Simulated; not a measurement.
A run of the program is set up as follows.

Contents of input.yaml:

```yaml
crystal:
  lattice:
    - [3.63966418, 0.0, 0.0]
    - [-1.81983209, 3.1520416411, 0.0]
    - [0.0, 0.0, 6.05556247]
  atoms:
    - { symbol: Hf, position: [0.0, 0.0, 0.0] }
    - { symbol: S, position: [0.3333333333, 0.6666666667, 0.23604795] }
    - { symbol: S, position: [0.6666666667, 0.3333333333, 0.76395205] }
hamiltonian:
  xc: pbe
  pseudopotentials: { kind: paw }
kpoints:
  mp_grid: { grid: [6, 6, 4] }
scf:
  occupations: { method: fixed }
phonons:
  method: dfpt
  dielectric: true
  rigid_motions: translations
```

Potentials or basis: built-in PAW.

The run is started by

```console
$ dft run input.yaml --threads 2 --pin off --max-ram 5632MiB --backend cpu --events-out ev --progress --plain --runs-dir out
```

Task: Estimate the electronic dielectric tensor (diagonal).

Result: 9.74, 9.74, 4.56.

Task: Predict the Born charges (mean of the diagonal).

Result: Hf +5.06; S -2.53 e.

Task: Predict the static dielectric tensor (diagonal).

Result: 40.96, 40.96, 5.05.

Task: What does it give for the band gap on the k mesh?

Result: 1.21 eV, indirect (least direct gap 1.98 eV).

Static dielectric tensor, electrons and zone-centre modes:
```
40.96  0.00  0.00
 0.00 40.96  0.00
 0.00  0.00  5.05
```

Caveat: spin-orbit coupling is left out, which moves the levels of the heavy elements.

**Measured values to compare with.**

From “Stress-Tuned Optical Transitions in Layered 1T-MX2 (M= Hf, Zr, Sn; X= S, Se) Crystals”, 2022, arxiv:2210.12074, for a bulk crystal of HfS2: band gap 1.96 eV (indirect).

A measured gap of HfS2 is 1.96 eV (indirect; quoted in “Stress-Tuned Optical Transitions in Layered 1T-MX2 (M= Hf, Zr, Sn; X= S, Se) Crystals”, 2022, arxiv:2210.12074); the calculated 1.21 eV misses it by -0.75 eV. Spin-orbit coupling on Hf is left out. The value is that of PBE on a finite k mesh, which can miss the band edges, without temperature or zero-point motion. Semilocal functionals fall short of measured gaps as a rule. The cell is a database's relaxed one, not the measured one, which moves gaps too.

Time and hardware: the PBE phonon run behind this took 2.3 min on 2 threads of Intel Xeon at 2.7 GHz, with a peak memory of 2.1 GiB. The host was shared with other jobs. The program was a development build.
